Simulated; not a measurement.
**How MnPd answers to pressure**

Space group Pm-3m (No. 221). a = 3.110 Å, b = 3.110 Å, c = 3.110 Å, α = 90.00°, β = 90.00°, γ = 90.00°
```csv
atom,site,symmetry,x,y,z
Mn,1a,m-3m,0.0000,0.0000,0.0000
Pd,1b,m-3m,0.5000,0.5000,0.5000
```

The runs use the primitive cell with vectors (3.110, 0.000, 0.000), (0.000, 3.110, 0.000), (0.000, 0.000, 3.110) Å, to which the k mesh refers.

The structure is cubic, space group Pm-3m (No. 221). Conventional cell: a = 3.110 Å, b = 3.110 Å, c = 3.110 Å, α = 90.00°, β = 90.00°, γ = 90.00°. Mn (site symmetry m-3m) is surrounded by 8 Pd at 2.69 Å. Pd (site symmetry m-3m) is surrounded by 8 Mn at 2.69 Å.

The cell is the one relaxed in the Materials Project (mp-1902), not relaxed further here; entries there can be hypothetical.

The magnetic state is the one reached from the start moments; no search over orders was made, so it needn't be the ground state.

Method: DFT, r2SCAN, all-electron LAPW, scalar-relativistic.

Numerical set-up: a Γ-centred 11×11×11 k mesh, Fermi–Dirac smearing of 0.05 eV, basis error target 0.25 meV/atom, spin-polarised from start moments Mn1 4 μB.

The cell is scaled evenly with fractional coordinates held.

| V/V(cell) | P (GPa) | cell moment (μB) |
| --- | --- | --- |
| 0.9405 | 10.16 | 4.529 |
| 0.9700 | 4.87 | 4.572 |
| 1.0000 | 0.39 | 4.611 |
| 1.0300 | -3.34 | 4.646 |

(1) From the rows at 0.9700 and 1.0300, what is the bulk modulus at the cell's volume?

(2) How does the moment scale with volume?

(3) Predict the row at V/V(cell) = 1.0600. How far is a linear estimate of P off?

## Answers

(1) B = −ΔP/Δln V = −[(-3.34) − (4.87)]/0.06002 = 136.8 GPa.

(2) dln M/dln V = ln(4.646/4.572)/0.06002 = 0.27: expansion raises it.

(3) P = -6.46 GPa, moment 4.675 μB. The linear estimate P(cell) − B ln(V/V(cell)) = -7.58 GPa misses by 1.12 GPa, since the modulus falls on expansion.

Timing: 5 timed runs behind this (inputs of 2 atoms) took 52 to 62 s of wall time each (median 55 s), on one thread (processor not recorded). Launch command: `dft run input.yaml --threads 1 --pin off --max-ram 3072MiB --backend cpu --events-out ev --progress --plain --runs-dir out`. The program was a development build.
